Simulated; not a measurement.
AlGaAs₂ (R3m) from a database structure, relaxed with r2SCAN, was run under altered settings. All numbers are computed, without spin polarisation but where a row says otherwise.

```
CELL_PARAMETERS angstrom
2.00657 1.15849 6.54619
-2.00657 1.15849 6.54619
0.00000 -2.31699 6.54619
ATOMIC_POSITIONS crystal
Al 0.99967 0.99967 0.99967
Ga 0.50019 0.50019 0.50019
As 0.12486 0.12486 0.12486
As 0.62528 0.62528 0.62528
```

The base run's other keys:
```yaml
kpoints:
  mp_grid: { grid: [4, 4, 4] }
hamiltonian:
  xc: hse06
scf:
  occupations: { method: fixed }
  n_extra_bands: 5
```

It takes 19 iterations with 1779 plane waves at 420 eV and 13 k points, and leaves a mean stress of +0.53 GPa. The gap over this mesh is 1.745 eV. It ran on 4 threads of Intel(R) Xeon(R) Processor @ 2.50GHz (Skylake/Cascade Lake), with other jobs on the host.

Outcomes, with energy and stress as changes against the base:
```csv
setting,outcome,ΔF (meV/atom),Δ mean stress (GPa),gap on the mesh (eV),iterations,wall time
"PBE hybrid, exx coeff 0.35, omega 0.2078 1/Å",converged,–,-0.7,2.117,23,78 s
"PBE hybrid, exx coeff 0.1, omega 0.2078 1/Å",converged,–,+1.1,1.212,16,65 s
"PBE hybrid, exx coeff 0.3, omega 0.5 1/Å",converged,–,+0.6,1.437,20,71 s
scf.n_extra_bands: 1,converged,0.0,0.0,1.745,19,66 s
```
A dash marks a value that wasn't obtained or can't be compared. Stress is positive in compression. The base took 64 s.

- PBE hybrid, exx coeff 0.35, omega 0.2078 1/Å. That is 35 % exact exchange, screened with ω = 0.2078 1/Å, against HSE06's 25 % screened at 0.208 1/Å. The mean stress moves by -0.7 GPa and the gap on the mesh by +0.372 eV (to 2.117). Totals of different functionals aren't comparable.
- PBE hybrid, exx coeff 0.1, omega 0.2078 1/Å. That is 10 % exact exchange, screened with ω = 0.2078 1/Å, against HSE06's 25 % screened at 0.208 1/Å. The mean stress moves by +1.1 GPa and the gap on the mesh by -0.533 eV (to 1.212). Totals of different functionals aren't comparable.
- PBE hybrid, exx coeff 0.3, omega 0.5 1/Å. That is 30 % exact exchange, screened with ω = 0.5 1/Å, against HSE06's 25 % screened at 0.208 1/Å. The mean stress moves by +0.6 GPa and the gap on the mesh by -0.307 eV (to 1.437). Totals of different functionals aren't comparable.

Within 1 meV an atom, 0.1 GPa and 0.005 eV of the base stay: scf.n_extra_bands: 1.

The runs are scalar-relativistic, without spin-orbit coupling.

The program warns that its thresholds are loose for a hybrid's stress.
